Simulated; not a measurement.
## PbSe: stationary points along a deformation path

The calculation used an electronic-structure code, DFT r2SCAN, scalar-relativistic, plane waves, PAW. Settings: plane waves to 500 eV, k-mesh 10×10×10 (Γ-centred), Gaussian smearing 0.05 eV. Spin–orbit coupling is left out, which matters for the heavy elements here. No spin polarisation. Energies are free energies at this smearing, counted from the undisturbed cell; pressure is positive in compression.

Reference structure (as given, not relaxed at this level; it stands at 1.4 GPa):

```
CELL_PARAMETERS angstrom
0.00000 3.06215 3.06215
3.06215 0.00000 3.06215
3.06215 3.06215 0.00000
ATOMIC_POSITIONS crystal
Pb 0.00000 0.00000 0.00000
Se 0.50000 0.50000 0.50000
```

At fixed volume and fractional coordinates, lengths along (0.000, 0.000, 1.000) are scaled against those across it; ρ is that ratio over its starting value. V = 28.713 Å³/atom. Δσ is the stress along the axis less the mean stress across it (compression positive).

```
    ρ  ΔE (meV/atom)  Δσ (GPa) space group
0.650         1878.0     86.18       I4/mmm
0.707         1190.8     55.37       I4/mmm
0.780          614.8     41.17       I4/mmm
0.850          250.4     28.24       I4/mmm
0.920           59.8     12.65       I4/mmm
0.960           13.6      5.71       I4/mmm
1.000            0.0      0.00        Fm-3m
1.050           17.4     -5.79       I4/mmm
1.100           62.8    -10.44       I4/mmm
1.200          209.4    -17.43       I4/mmm
1.300          401.2    -22.42       I4/mmm
1.414          659.9    -29.10       I4/mmm
1.500          880.9    -33.81       I4/mmm
```

Q: How does the stress give the slope of the energy, and where is the energy stationary?

A: Along the path d ln(length) is 2/3 d ln ρ on the axis and −1/3 d ln ρ across it, so dE/d ln ρ = −(2/3) V Δσ: the energy falls with ρ where Δσ is positive. Δσ vanishes or changes sign at ρ = 1.000 (Fm-3m), a minimum at 0.0 meV/atom. Pairs of stationary points between two samples would go unseen, and could change a minimum read from distant neighbours into a maximum. At ρ = 1.000 the cell is cubic, where symmetry alone makes the stress isotropic and the slope zero.

Q: Which shear constant sets the curvature at ρ = 1?

A: For a cubic crystal E/V = (2/3) C (ln ρ)² with C = C′ = (C11 − C12)/2, so Δσ = −2C ln ρ. The parabola of Δσ against ln ρ through ρ = 0.960, 1 and 1.050 gives C ≈ 65 GPa with the ions clamped, rough because the steps are large. It is the stress–strain coefficient at this cell's pressure of 1.4 GPa, not the zero-pressure constant.

Q: Integrate that slope from ρ = 1 to 0.850 by the trapezoid rule.

A: With V/N in Å³ and 1 eV/Å³ = 160.2 GPa the slopes at ρ = 1.000, 0.960, 0.920, 0.850 are 0, -683, -1512, -3374 meV/atom per unit of ln ρ. The steps add 13.9 + 46.7 + 193.3 = 254.0 meV/atom, against 250.4 from the energies; the trapezoid rule misses the curvature of the slope within each step.

The gap closes along the scan, which can put kinks into the curve.

Cost: 13 runs of about 3.7 core-minutes in all, on Arm Neoverse V1 (shared hosts).